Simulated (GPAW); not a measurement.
# TiRh3 in GPAW: convergence with smearing width (eV)

TiRh3:

```
Rh Ti
1.0
     3.82200    0.00000    0.00000
     0.00000    3.82200    0.00000
     0.00000    0.00000    3.82200
Rh Ti
3 1
Direct
  0.50000 0.50000 0.00000
  0.50000 0.00000 0.50000
  0.00000 0.50000 0.50000
  0.00000 0.00000 0.00000
```

- Program: GPAW 26.7.0
- Task: convergence study
- Functional: PBE
- Potentials or basis: GPAW PAW data sets (gpaw-data 1.2.1)
- Cutoff: 600 eV
- Basis: pw
- k mesh: 5 × 5 × 5
- Occupations: gaussian, width 0.5 eV
- Spin: no spin polarisation

These are the settings of the first run; the series varies smearing width (eV), with any setting tied to it.

Hardware: 1 thread of Intel(R) Xeon(R) 6975P-C (Granite Rapids), with other jobs on the host.

| smearing width (eV) | energy less the tightest run, at zero smearing (meV/atom) | pressure (GPa) | SCF cycles | CPU time (s) | peak memory (GiB) |
| --- | --- | --- | --- | --- | --- |
| 0.5 | -1.99 | 7.14 | 11 | 20 | 0.19 |
| 0.3 | -3.43 | 6.48 | 12 | 18 | 0.19 |
| 0.2 | -3.01 | 6.30 | 12 | 17 | 0.19 |
| 0.15 | -2.17 | 6.25 | 12 | 16 | 0.19 |
| 0.1 | -1.28 | 6.20 | 11 | 14 | 0.19 |
| 0.05 | -0.61 | 6.15 | 11 | 17 | 0.19 |
| 0.025 | -0.24 | 6.14 | 11 | 19 | 0.19 |
| 0.01 | 0.00 | 6.15 | 12 | 19 | 0.19 |

Against the tightest run, the energy stays within 1 meV/atom from 0.05 on; the pressure stays within 0.1 GPa from 0.15 on. Narrower smearing needs a denser k mesh, so at a fixed mesh the narrowest width isn't the most accurate. The tightest run that finished is the yardstick and may itself not be fully converged.
